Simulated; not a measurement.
Runs of the program on WS2 (Tungstenite). It takes space group P6_3/mmc (No. 194, hexagonal). The conventional cell has a = 3.180 Å, b = 3.180 Å, c = 12.500 Å, α = 90.00°, β = 90.00°, γ = 120.00°. Around W (site symmetry -6m2) lie 6 S at 2.41 Å. S (site symmetry 3m) is surrounded by 3 W at 2.41 Å.

```csv
task,level,spin,cell,k mesh,cutoff (eV),points for each segment of the path,gap on the mesh (eV),pressure (GPa),relaxed volume (Å³/atom),largest force (eV/Å)
relaxation of cell and atoms,PBEsol,off,relaxed,10 × 10 × 3,420,-,(b),0.0,18.14,-
band structure,PBEsol,off,as given,10 × 10 × 3,420,14,1.07,-2.7,-,0.15
band structure,r2SCAN,"SOC, no magnetisation",as given,7 × 7 × 3,500,14,1.20,0.2,-,0.12
relaxation of cell and atoms,RPBE+D3(BJ),off,relaxed,10 × 10 × 3,420,-,0.33,0.0,14.62,-
band structure,LDA,"SOC, no magnetisation",as given,7 × 7 × 3,420,14,(d),-5.7,-,0.36
band structure,r2SCAN,off,as given,10 × 10 × 3,500,14,(a),0.2,-,0.12
relaxation of cell and atoms,RPBE+D4,off,relaxed,10 × 10 × 3,420,-,0.83,0.0,(c),-
relaxation of cell and atoms,BLYP,off,relaxed,10 × 10 × 3,420,-,1.62,0.0,30.38,-
```

Alike in all rows: potentials or basis built-in PAW; smearing fermi-dirac 0.05 eV.

Q: Estimate the missing entries.

A: (a) 1.23; (b) 1.17; (c) 16.75; (d) 1.02.

Caveats: the PAW data sets come from PBE, with cores solved anew for the run's functional, which leaves a small shift of forces and pressure; spin-orbit coupling is left out, which moves the levels of the heavy elements (some runs); odd divisions of the mesh miss points on the zone boundary, where band edges often lie, so the gap on the mesh can be too wide (some runs); the plane-wave basis is chosen anew once the cell has moved, so the energies of steps on either side of that aren't comparable (some runs); the k mesh misses the band edges, so the gap on the mesh is wider than the one along the path (some runs); this functional lacks dispersion, which binds the layers, so the pressure and a relaxed spacing across them are unreliable (some runs); the volume moved by over 15 % (some runs).

A k mesh can miss the band edges, and rows without SOC leave out spin-orbit coupling on W.

Runs at the PBE level aren't shown here.

Timing: 8 timed runs behind this (inputs of 6 atoms) took 16 s to 5.3 min of wall time each (median 46 s), on 2 threads of Intel Xeon at 2.5 GHz (Skylake/Cascade Lake). Among them: PBEsol band structure, 16 s; PBEsol cell relaxation, 32 s; RPBE+D4 cell relaxation, 45 s; RPBE+D3(BJ) cell relaxation, 48 s; BLYP cell relaxation, 3.6 min; r2SCAN band structure with spin-orbit coupling, 5.3 min. Launch command: `dft run input.yaml --threads 2 --pin off --max-ram 5632MiB --backend cpu --events-out ev --progress --plain --runs-dir out`. The times give a sense of scale, and aren't a controlled comparison. The hosts were shared, so the times are rough. The program was a development build.
